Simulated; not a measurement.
The calculation used DFT PBE, scalar-relativistic, plane waves, PAW. Settings: cutoff 420 eV, Γ-centred meshes spaced at most about 0.3 Å⁻¹, and about 0.25 Å⁻¹ or finer for metals (2π included), Gaussian smearing. No cell keeps a magnetic moment.

Temperature and zero-point effects are left out.

Two relaxed structures of FeSi:

A.

```xyz
2
Lattice="1.3217 0.7631 3.6760 -1.3217 0.7631 3.6760 0.0000 -1.5262 3.6760" Properties=species:S:1:pos:R:3 pbc="T T T"
Fe    0.0000    0.0000    0.0000
Si    0.0000    0.0000    5.5140
```

B.

```xyz
2
Lattice="2.7591 0.0000 0.0000 0.0000 2.7591 0.0000 0.0000 0.0000 2.7591" Properties=species:S:1:pos:R:3 pbc="T T T"
Fe    0.0000    0.0000    0.0000
Si    1.3796    1.3796    1.3796
```

Question: Which would you expect to be lower, and how large is the difference?

Answer: B is lower, by 243 meV/atom. A has the CuPt (L1_1) type, space group R-3m (No. 166), 11.1 Å³/atom and no gap on its mesh; B has the caesium chloride type, space group Pm-3m (No. 221), 10.5 Å³/atom and no gap. Counting Si atoms around Fe (those within 1.25 times the shortest such distance or 1.15 times the sum of covalent radii, 1.27 where that leaves under three), A has Fe 6 and B has Fe 8. The denser one is the lower, and pressure would at first widen the difference. Both come from invented guesses. The lowest form computed isn't among them: it has the FeSi (B20) type, space group P2_13 (No. 198), 11.0 Å³/atom, is reached from a measured cell (COD) and lies 27 meV/atom below the best shown. Checks on B: no imaginary mode at Γ (other wave vectors untested).

A magnetic state wasn't ruled out in cells without spin, among them Pm-3m. Cells relaxed within their symmetry can be saddle points. Some types were kept out of the candidates beforehand, so the set may lack a known form.
